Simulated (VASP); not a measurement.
A calculation with VASP 6.6.1 of HfS (native input, structure from a POSCAR):

INCAR

```
ALGO     = Normal         # electronic algorithm
EDIFF    = 1E-7           # SCF threshold, eV
ENCUT    = 520            # plane-wave cutoff, eV
GGA      = PE             # functional
ISIF     = 2              # what is computed and relaxed
ISMEAR   = 0              # smearing method
LASPH    = T              # aspherical terms in the spheres
LCHARG   = F              # write CHGCAR
LREAL    = F              # projectors in reciprocal space
LWAVE    = F              # write WAVECAR
NELM     = 100            # most SCF steps
PREC     = Accurate       # precision mode
SIGMA    = 0.1            # smearing width, eV
```

File KPOINTS:

```
k-points
0
Gamma
  9 9 8
```

File POSCAR:

```
HfS
1.0
    3.3851959966      0.0000000000      0.0000000000
   -1.6925979983      2.9316657298      0.0000000000
    0.0000000000      0.0000000000      3.4292359600
Hf S
1 1
Cartesian
    0.0000000000      0.0000000000      0.0000000000
    1.6925979985      0.9772219098      1.7146179800
```

Potentials or basis: VASP PAW PBE potentials, release 54 (Hf_pv, S).

The run is started by

```sh
$ cat potpaw_PBE.54/Hf_pv/POTCAR potpaw_PBE.54/S/POTCAR > POTCAR
$ mpirun -np 1 vasp_std > vasp.out
```

The cell comes from a database or a generator and needn't be the stable form of this composition.

Write the same calculation in another form: ASE script, structure typed inline.

As run:

Contents of run.py:

```python
from ase import Atoms
from ase.calculators.vasp import Vasp
from ase.dft.bandgap import bandgap

atoms = Atoms(
    ['Hf', 'S'],
    cell=[[3.3851959966, 0.0, 0.0], [-1.6925979983, 2.9316657298, 0.0], [0.0, 0.0, 3.42923596]],
    scaled_positions=[[0.0, 0.0, 0.0], [0.6666666667, 0.3333333333, 0.5]],
    pbc=True,
)
calc = Vasp(
    directory='calc',
    xc='pbe',
    pp='PBE',
    setups='recommended',
    pp_version='54',
    prec='Accurate',
    encut=520,
    ediff=1e-06,
    ismear=0,
    sigma=0.1,
    lreal=False,
    lasph=True,
    nelm=100,
    algo='Normal',
    isif=2,
    lwave=False,
    lcharg=False,
    kpts=[9, 9, 8],
    gamma=True,
)
atoms.calc = calc

print('energy (eV):', atoms.get_potential_energy())
print('free energy (eV):', atoms.get_potential_energy(force_consistent=True))
print('forces (eV/A):')
print(atoms.get_forces())
print('stress (eV/A^3, Voigt):', atoms.get_stress())
print('Fermi level (eV):', calc.get_fermi_level())
gap, top, bottom = bandgap(calc)
print('band gap (eV):', gap, 'from (spin, k, band)', top, 'to', bottom)
```

Potentials or basis: VASP PAW PBE potentials, release 54 (Hf_pv, S).

Run with:

```sh
$ python run.py
```

Both were run:

|  | native input, structure from a POSCAR | ASE script, structure typed inline |
| --- | --- | --- |
| Pressure | 1.5 GPa | 1.5 GPa |
| Band gap on the k mesh | none (metal or under the smearing width) | none (metal or under the smearing width) |

Keys that steer only the numerical path or the files written may differ.

Run times: of two timed runs behind this (PBE single point; inputs of 2 atoms), the shorter took 19 s of wall time and the longer 24 s, on one MPI rank of Intel Xeon Platinum 8375C (Ice Lake). The hosts were shared with other jobs.
